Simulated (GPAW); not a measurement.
Set up this calculation in GPAW 26.7.0, as an ASE script.

```
Task                : single point
Functional          : TB-mBJ
Potentials or basis : GPAW PAW data sets for LDA (gpaw-data 1.2.1)
Cutoff              : 600 eV
Basis               : pw
k mesh              : 4 × 4 × 6
Occupations         : fermi-dirac, width 0.05 eV
Spin                : no spin polarisation
Maxiter             : 150
```

ZrPRu:

```
CELL_PARAMETERS angstrom
6.45438 0.00000 0.00000
-3.22719 5.58966 0.00000
0.00000 0.00000 3.80105
ATOMIC_POSITIONS crystal
Ru 0.00000 0.24439 0.50000
Ru 0.24439 0.00000 0.50000
Ru 0.75561 0.75561 0.50000
Zr 0.00000 0.58407 0.00000
Zr 0.58407 0.00000 0.00000
Zr 0.41593 0.41593 0.00000
P 0.00000 0.00000 0.00000
P 0.33333 0.66667 0.50000
P 0.66667 0.33333 0.50000
```

The cell is a database's computed one.

One way to write it, as run:

run.py

```python
from ase import Atoms
from ase.dft.bandgap import bandgap
from ase.io import write
from gpaw import GPAW, PW

atoms = Atoms(['Ru', 'Ru', 'Ru', 'Zr', 'Zr', 'Zr', 'P', 'P', 'P'],
              cell=[[6.4543810399, 0.0, 0.0],
                    [-3.22719052, 5.5896579463, 0.0],
                    [0.0, 0.0, 3.80104855]],
              scaled_positions=[[0.0, 0.24439269, 0.5],
                                [0.24439269, 0.0, 0.5],
                                [0.75560731, 0.75560731, 0.5],
                                [0.0, 0.58407478, 0.0],
                                [0.58407478, 0.0, 0.0],
                                [0.41592522, 0.41592522, 0.0],
                                [0.0, 0.0, 0.0],
                                [0.3333333333, 0.6666666667, 0.5],
                                [0.6666666667, 0.3333333333, 0.5]],
              pbc=True)

calc = GPAW(mode=PW(600),
            xc='TB09',
            kpts={'size': (4, 4, 6), 'gamma': True},
            occupations={'name': 'fermi-dirac', 'width': 0.05},
            nbands=84,
            convergence={'density': 1e-05, 'energy': 1e-05},
            eigensolver='cg',
            maxiter=150,
            txt='gpaw.txt')
atoms.calc = calc
energy = atoms.get_potential_energy()
calc.write('gs.gpw')
write('result.traj', atoms)
print('Fermi level:', round(calc.get_fermi_level(), 4), 'eV')
print(f'Gap: {bandgap(calc)[0]:.4f} eV, direct: {bandgap(calc, direct=True)[0]:.4f} eV')
```

Potentials or basis: GPAW PAW data sets for LDA (gpaw-data 1.2.1), pw.

Run with:

```bash
$ OMP_NUM_THREADS=1 python run.py
```

It gave:

```json
{"Band gap on the k mesh": "none (metal or under the smearing width)"}
```

Caveat: a model potential gives levels but no total energy.

It took 29 min on 1 thread of Intel(R) Xeon(R) Processor @ 2.70GHz, on a shared host, peak memory 0.62 GiB.
